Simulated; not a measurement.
# BiO (R3m): a series of runs

The runs below take BiO through single point, equation of state, with PBEsol.

Program: an electronic-structure code. These are calculated values, not measurements. Logs are shortened: lines on timing, memory, paths and dates and some standing lists are left out, and cuts for length are marked.

## (1) The crystal as given

The structure is trigonal, space group R3m (No. 160). Conventional cell: a = 4.000 Å, b = 4.000 Å, c = 9.367 Å, α = 90.00°, β = 90.00°, γ = 120.00°. Bi (site symmetry 3m) is surrounded by 4 O at 2.41 to 2.44 Å. O (site symmetry 3m) is surrounded by 4 Bi at 2.41 to 2.44 Å.

The cell comes from a database or a generator and needn't be the stable form of this composition.

## (2) Single point, PBEsol, 20.33 Å³/atom (volume scaled by 0.94)

Input file input.yaml:

```yaml
crystal:
  lattice:
    - [1.9590728313, 1.1310712265, 3.0585898092]
    - [-1.9590728313, 1.1310712265, 3.0585898092]
    - [0.0, -2.262142453, 3.0585898092]
  atoms:
    - { symbol: Bi, position: [0.007272, 0.007272, 0.007272] }
    - { symbol: O, position: [0.267728, 0.267728, 0.267728] }
hamiltonian:
  xc: pbesol
  pseudopotentials: { kind: paw }
kpoints:
  mp_grid: { grid: [8, 8, 8] }
scf:
  occupations: { method: fermi_dirac, width: 0.05 }
output:
  forces: true
  stress: true
  eigenvalues: true
```

Potentials or basis: built-in PAW.

The run is started by

```console
> dft run input.yaml --threads 2 --pin off --max-ram 5632MiB --backend cpu --events-out ev --progress --plain --runs-dir out
```

The program printed:

```text
Warning: RAYON_NUM_THREADS=2 ignored (pool sized by the plan → 2); use --threads N
Engine: dft, x86_64-unknown-linux-gnu
Pseudopotentials: kind: paw
Pseudopotential: Bi, paw, valence charge 15, recommended cutoff 420 eV (normal), Bi.paw
Pseudopotential: O, paw, valence charge 6, recommended cutoff 420 eV (normal), O.paw
Functional definition: PBEsol
  exchange = pbesol_x
  correlation = pbesol_c
Crystal: 2 atoms, lattice volume = 40.664 Å³
Basis set: ecut = 420 eV, 827 PW (Γ), exchange–correlation on 54×54×54 points (8 copies of the dense FFT grid, shifted against one another)
Bands: 15, of which v1, the nominal top of the filled ones, is band 11 counted from 1 (10 counted from 0)
Symmetry: 6 space group operations
Space group: R3m (ITA 160), of the structure as read, at distance tolerance 3.4e-5 Å
k-points: 65 of 512 (time reversal used)
Non-local potential: Bi, projectors of the file, l = 0: 2, l = 1: 2, l = 2: 2, l = 3: 2
Non-local potential: O, projectors of the file, l = 0: 2, l = 1: 2, l = 2: 1
PAW form: soft (Blöchl's): semilocal exchange-correlation on the pseudo side does not see the compensation charge
PAW frozen core: Bi, regenerated for the run's functional, and the local potential with it (the file was generated under x = pbe(κ = 0.804, μ = 0.2195149727645171), c = pbe(β = 0.06672455060314922))
PAW frozen core: O, regenerated for the run's functional, and the local potential with it (the file was generated under x = pbe(κ = 0.804, μ = 0.2195149727645171), c = pbe(β = 0.06672455060314922))
PAW one-centre angular grid: Bi, 590 points (default); XC on 64 Gauss nodes
PAW one-centre angular grid: O, 110 points (default); XC on 64 Gauss nodes
Initial density: superposition of atomic densities (neutral atoms: chi_scale 0, normalization atom), corrected by the library's trained network
Initial wavefunctions: pseudopotential atomic-orbital guess
Functional: x = pbesol(κ = 0.804, μ = 0.12345679012345678), c = pbesol(β = 0.046)
SCF iter   1: F=—  HF=-12801.393916 eV  |F-HF|=—  |Δ(HF+E_count)|=         —  Δρ=2.03e-2  dr2=1.76e-1  ethr=1.77e-3  ⟨swp⟩=5.7  Hψ=5113  notcnv=0
preconditioner: auto → LDOS  [metal: Δε(μ)=0.071 eV  Ē_g=20.302 eV  σ=0.050 eV  W_gap=0.34  n_scr=14 (ndim 8)  ℏωp=26.7 eV  f_vac=0.020  D(μ)=1.18/eV (n_scr^D=8)  β→1.0]
SCF iter   2: F=—  HF=-12801.360469 eV  |F-HF|=—  |Δ(HF+E_count)|=   3.34e-2  Δρ=3.36e-3  dr2=3.01e-3  ethr=8.39e-4  ⟨swp⟩=2.0  Hψ=1761  notcnv=0  defer=1
SCF iter   3: F=—  HF=-12801.359623 eV  |F-HF|=—  |Δ(HF+E_count)|=   8.47e-4  Δρ=1.58e-3  dr2=9.19e-4  ethr=1.43e-5  ⟨swp⟩=2.0  Hψ=1452  notcnv=0  defer=1
SCF iter   4: F=—  HF=-12801.359467 eV  |F-HF|=—  |Δ(HF+E_count)|=   1.56e-4  Δρ=4.81e-4  dr2=1.10e-4  ethr=4.38e-6  ⟨swp⟩=2.1  Hψ=1599  notcnv=0  defer=1
SCF iter   5: F=—  HF=-12801.359435 eV  |F-HF|=—  |Δ(HF+E_count)|=   3.24e-5  Δρ=1.12e-4  dr2=6.01e-6  ethr=5.22e-7  ⟨swp⟩=2.2  Hψ=1564  notcnv=0  defer=1
SCF iter   6: F=—  HF=-12801.359445 eV  |F-HF|=—  |Δ(HF+E_count)|=   1.03e-5  Δρ=3.14e-5  dr2=3.64e-7  ethr=2.86e-8  ⟨swp⟩=2.4  Hψ=1545  notcnv=0  defer=1
SCF iter   7: F=-12801.359445 eV  HF=-12801.359445 eV  |F-HF|=1.41e-8  |Δ(HF+E_count)|=   8.69e-9  Δρ=7.11e-6  dr2=2.66e-8  ethr=4.76e-10  ⟨swp⟩=6.1  Hψ=4775  notcnv=0
SCF 1 converged in 7 iterations: F = -12801.359445 eV  dr2 = 2.66e-8
SCF converged after 7 iterations
Free energy (F): -12801.359445 eV
Harris-Foulkes:  -12801.359445 eV  (|F-HF|=1.41e-8)
Internal energy: -12801.348447 eV  (E = F + TS)
E sigma→0 (E₀):  -12801.353946 eV
Entropy (-TS):   -0.010997 eV (-5.499 meV/atom)
Fermi energy:    10.769590 eV
--- Per-component energies (eV) ---
  E_band       = -103.515587
  E_kinetic    = 475.292006
  E_local      = -1839.998765  (includes V_loc(G=0)·N_el)
  E_nonlocal   = 612.943647
  E_hartree    = 604.154457
  E_xc         = -223.709077
  E_vxc        = -238.177273  (∫ρ·V_xc dr)
  E_paw        = -10660.651353  (= ΣΔE_a)
  E_vpaw       = -321.882398  (= ΣTr[D̂ρ^β])
  E_aug_tail   = 0.001844  (compensation charges beyond the density's cutoff)
  E_ewald      = -1769.506246
  E_core_change = 0.125040  (= ΣΔE_core)
  E_smearing   = -0.010997  (= −TS)
  E_closure    = -0.000000  (closes the sum)
  Σ components = -12801.359445   (vs F -12801.359445, Δ=0.00e0)
--- Forces (eV/Å), atoms counted from 1 ---
  atom   1  Bi     0.00000000     0.00000000     0.00645780
  atom   2  O      0.00000000    -0.00000000    -0.00643836
  max |Σ_I F_I| component: 1.94e-5 eV/Å
--- Stress (GPa, compression-positive) ---
        2.548599       0.000000      -0.000000
        0.000000       2.548599       0.000000
        0.000000       0.000000       2.066279
  P = ⅓ Tr σ = 2.3878 GPa (23.878 kbar)
--- Band table (eV; the first three rows and the last of 65) ---
  k-point 0: bands = ["-13.0583", "-13.0583", "-13.0367", "-12.9975", "-12.9975", "-9.3021", "0.4947", "6.1188", "6.1188", "6.3835", "12.9981", "12.9981", "13.3628", "16.3364", "20.7644"]
  k-point 1: bands = ["-13.0720", "-13.0530", "-13.0323", "-12.9976", "-12.9963", "-9.1921", "0.3025", "6.0268", "6.1574", "6.3030", "12.1111", "13.1491", "13.3818", "17.5101", "20.1635"]
  k-point 2: bands = ["-13.1066", "-13.0440", "-13.0264", "-12.9941", "-12.9865", "-8.9082", "-0.1825", "5.8181", "6.0846", "6.1816", "11.1838", "13.4465", "13.4632", "17.9001", "19.7911"]
  k-point 64: bands = ["-13.1632", "-13.0417", "-13.0417", "-12.9634", "-12.9634", "-8.3939", "-0.4963", "5.4080", "5.5451", "5.5451", "11.1893", "13.1890", "13.1890", "17.0918", "20.6187"]
```

Wall time 2.7 s (2 threads of AMD EPYC 7R43 (Zen 3), shared host); peak memory 0.39 GiB.

What came out:

```
Free energy            : -12801.3594 eV
Pressure               : 2.4 GPa
Largest force          : 0.006 eV/Å
Band gap on the k mesh : none (metal or under the smearing width)
```

Caveat: the pressure holds a Pulay correction of +0.3 GPa for the finite cutoff; spin-orbit coupling is left out, which moves the levels of the heavy elements; an odd number of electrons without spin polarisation forces a metal; a magnetic or distorted state may lie lower; the PAW data sets come from PBE, with cores solved anew for the run's functional, which leaves a small shift of forces and pressure.

## (3) Single point, PBEsol, 20.76 Å³/atom (volume scaled by 0.96)

Edit input.yaml of step 2 so:

```diff
@@ -2,5 +2,5 @@
   lattice:
-    - [1.9590728313, 1.1310712265, 3.0585898092]
-    - [-1.9590728313, 1.1310712265, 3.0585898092]
-    - [0.0, -2.262142453, 3.0585898092]
+    - [1.9728695734, 1.1390367793, 3.0801298838]
+    - [-1.9728695734, 1.1390367793, 3.0801298838]
+    - [0.0, -2.2780735586, 3.0801298838]
   atoms:
```

Potentials or basis: built-in PAW.

The run is started by

```console
> dft run input.yaml --threads 2 --pin off --max-ram 5632MiB --backend cpu --events-out ev --progress --plain --runs-dir out
```

Run time: 2.7 s. Hardware: 2 threads of AMD EPYC 7R43 (Zen 3), shared host; peak memory 0.4 GiB.

Results (log left out):

| Item | Value |
| --- | --- |
| Free energy | -12801.3670 eV |
| Pressure | 0.4 GPa |
| Largest force | 0.017 eV/Å |
| Band gap on the k mesh | none (metal or under the smearing width) |

Caveat: the pressure holds a Pulay correction of +0.3 GPa for the finite cutoff; spin-orbit coupling is left out, which moves the levels of the heavy elements; an odd number of electrons without spin polarisation forces a metal; a magnetic or distorted state may lie lower; the PAW data sets come from PBE, with cores solved anew for the run's functional, which leaves a small shift of forces and pressure.

## (4) Single point, PBEsol, 21.20 Å³/atom (volume scaled by 0.98)

Edit input.yaml of step 3 so:

```diff
@@ -2,5 +2,5 @@
   lattice:
-    - [1.9728695734, 1.1390367793, 3.0801298838]
-    - [-1.9728695734, 1.1390367793, 3.0801298838]
-    - [0.0, -2.2780735586, 3.0801298838]
+    - [1.9864760004, 1.1468924536, 3.1013728301]
+    - [-1.9864760004, 1.1468924536, 3.1013728301]
+    - [0.0, -2.2937849072, 3.1013728301]
   atoms:
@@ -19 +19,5 @@
   eigenvalues: true
+  write_density: true
+  write_potential: true
+  elf: true
+  volumetric_format: npy
```

The run is started by

```console
> dft run input.yaml --threads 2 --pin off --max-ram 5632MiB --backend cpu --events-out ev --progress --plain --runs-dir out
```

It took 5.3 s on 2 threads of AMD EPYC 7R43 (Zen 3), shared host; peak memory 0.42 GiB.

The run converged. Its results:

| Property | Result |
| --- | --- |
| Free energy | -12801.3643 eV |
| Pressure | -1.3 GPa |
| Largest force | 0.026 eV/Å |
| Band gap on the k mesh | none (metal or under the smearing width) |

Caveat: the pressure holds a Pulay correction of +0.3 GPa for the finite cutoff; spin-orbit coupling is left out, which moves the levels of the heavy elements; an odd number of electrons without spin polarisation forces a metal; a magnetic or distorted state may lie lower; the PAW data sets come from PBE, with cores solved anew for the run's functional, which leaves a small shift of forces and pressure.

## (5) Single point, PBEsol, 21.63 Å³/atom

Input file input.yaml:

```yaml
crystal:
  lattice:
    - [1.9998985427, 1.154641962, 3.1223286876]
    - [-1.9998985427, 1.154641962, 3.1223286876]
    - [0.0, -2.309283924, 3.1223286876]
  atoms:
    - { symbol: Bi, position: [0.007272, 0.007272, 0.007272] }
    - { symbol: O, position: [0.267728, 0.267728, 0.267728] }
hamiltonian:
  xc: pbesol
  pseudopotentials: { kind: paw }
kpoints:
  mp_grid: { grid: [8, 8, 8] }
scf:
  occupations: { method: fermi_dirac, width: 0.05 }
output:
  forces: true
  stress: true
  eigenvalues: true
```

The run is started by

```console
> dft run input.yaml --threads 2 --pin off --max-ram 5632MiB --backend cpu --events-out ev --progress --plain --runs-dir out
```

Run time: 2.8 s. Hardware: 2 threads of AMD EPYC 7R43 (Zen 3), shared host; peak memory 0.4 GiB.

The run converged. Its results:

```
Free energy            : -12801.3528 eV
Pressure               : -2.9 GPa
Largest force          : 0.035 eV/Å
Band gap on the k mesh : none (metal or under the smearing width)
```

Caveat: the pressure holds a Pulay correction of +0.3 GPa for the finite cutoff; spin-orbit coupling is left out, which moves the levels of the heavy elements; an odd number of electrons without spin polarisation forces a metal; a magnetic or distorted state may lie lower; the PAW data sets come from PBE, with cores solved anew for the run's functional, which leaves a small shift of forces and pressure.

## (6) Single point, PBEsol, 22.06 Å³/atom (volume scaled by 1.02)

Edit input.yaml of step 5 so:

```diff
@@ -2,5 +2,5 @@
   lattice:
-    - [1.9998985427, 1.154641962, 3.1223286876]
-    - [-1.9998985427, 1.154641962, 3.1223286876]
-    - [0.0, -2.309283924, 3.1223286876]
+    - [2.0131432899, 1.1622888204, 3.1430069636]
+    - [-2.0131432899, 1.1622888204, 3.1430069636]
+    - [0.0, -2.3245776407, 3.1430069636]
   atoms:
```

Potentials or basis: built-in PAW.

The run is started by

```console
> dft run input.yaml --threads 2 --pin off --max-ram 5632MiB --backend cpu --events-out ev --progress --plain --runs-dir out
```

Run time: 2.6 s. Hardware: 2 threads of AMD EPYC 7R43 (Zen 3), shared host; peak memory 0.4 GiB.

Results (log left out):

```yaml
Free_energy: -12801.3332 eV
Pressure: -4.3 GPa
Largest_force: 0.043 eV/Å
Band_gap_on_the_k_mesh: none (metal or under the smearing width)
```

Caveat: spin-orbit coupling is left out, which moves the levels of the heavy elements; an odd number of electrons without spin polarisation forces a metal; a magnetic or distorted state may lie lower; the PAW data sets come from PBE, with cores solved anew for the run's functional, which leaves a small shift of forces and pressure.

## (7) Single point, PBEsol, 22.50 Å³/atom (volume scaled by 1.04)

Edit input.yaml of step 6 so:

```diff
@@ -2,5 +2,5 @@
   lattice:
-    - [2.0131432899, 1.1622888204, 3.1430069636]
-    - [-2.0131432899, 1.1622888204, 3.1430069636]
-    - [0.0, -2.3245776407, 3.1430069636]
+    - [2.0262160152, 1.1698363618, 3.1634166717]
+    - [-2.0262160152, 1.1698363618, 3.1634166717]
+    - [0.0, -2.3396727237, 3.1634166717]
   atoms:
```

The run is started by

```console
> dft run input.yaml --threads 2 --pin off --max-ram 5632MiB --backend cpu --events-out ev --progress --plain --runs-dir out
```

Wall time 3 s (2 threads of AMD EPYC 7R43 (Zen 3), shared host); peak memory 0.4 GiB.

Results (log left out):

```yaml
Free_energy: -12801.3064 eV
Pressure: -5.6 GPa
Largest_force: 0.051 eV/Å
Band_gap_on_the_k_mesh: none (metal or under the smearing width)
```

Caveat: spin-orbit coupling is left out, which moves the levels of the heavy elements; an odd number of electrons without spin polarisation forces a metal; a magnetic or distorted state may lie lower; the PAW data sets come from PBE, with cores solved anew for the run's functional, which leaves a small shift of forces and pressure.

## (8) Single point, PBEsol, 22.93 Å³/atom (volume scaled by 1.06)

Edit input.yaml of step 7 so:

```diff
@@ -2,5 +2,5 @@
   lattice:
-    - [2.0262160152, 1.1698363618, 3.1634166717]
-    - [-2.0262160152, 1.1698363618, 3.1634166717]
-    - [0.0, -2.3396727237, 3.1634166717]
+    - [2.0391221977, 1.1772877498, 3.1835663657]
+    - [-2.0391221977, 1.1772877498, 3.1835663657]
+    - [0.0, -2.3545754995, 3.1835663657]
   atoms:
```

The run is started by

```console
> dft run input.yaml --threads 2 --pin off --max-ram 5632MiB --backend cpu --events-out ev --progress --plain --runs-dir out
```

Run time: 3.1 s. Hardware: 2 threads of AMD EPYC 7R43 (Zen 3), shared host; peak memory 0.4 GiB.

It converged, with:

* Free energy: -12801.2733 eV
* Pressure: -6.7 GPa
* Largest force: 0.057 eV/Å
* Band gap on the k mesh: none (metal or under the smearing width)

Caveat: spin-orbit coupling is left out, which moves the levels of the heavy elements; an odd number of electrons without spin polarisation forces a metal; a magnetic or distorted state may lie lower; the PAW data sets come from PBE, with cores solved anew for the run's functional, which leaves a small shift of forces and pressure.

## (9) Equation of state, PBEsol

Potentials or basis: built-in PAW.

No new run: the results of the series are fitted here.

What came out:

```yaml
Equilibrium_volume: 20.86 Å³/atom
Bulk_modulus_at_fixed_shape_and_positions: 87 GPa
Pressure_derivative_of_the_bulk_modulus: 4.5
```

Energy against volume, from the lowest point:
| volume (Å³/atom) | energy (meV/atom) |
| --- | --- |
| 20.332 | 3.76 |
| 20.765 | 0.00 |
| 21.197 | 1.34 |
| 21.630 | 7.10 |
| 22.063 | 16.89 |
| 22.495 | 30.27 |
| 22.928 | 46.85 |

Caveat: the cell was scaled at fixed shape and fractional positions, which overstates the stiffness of a crystal with free parameters, most of all of layers and chains; spin-orbit coupling is left out, which moves the levels of the heavy elements.
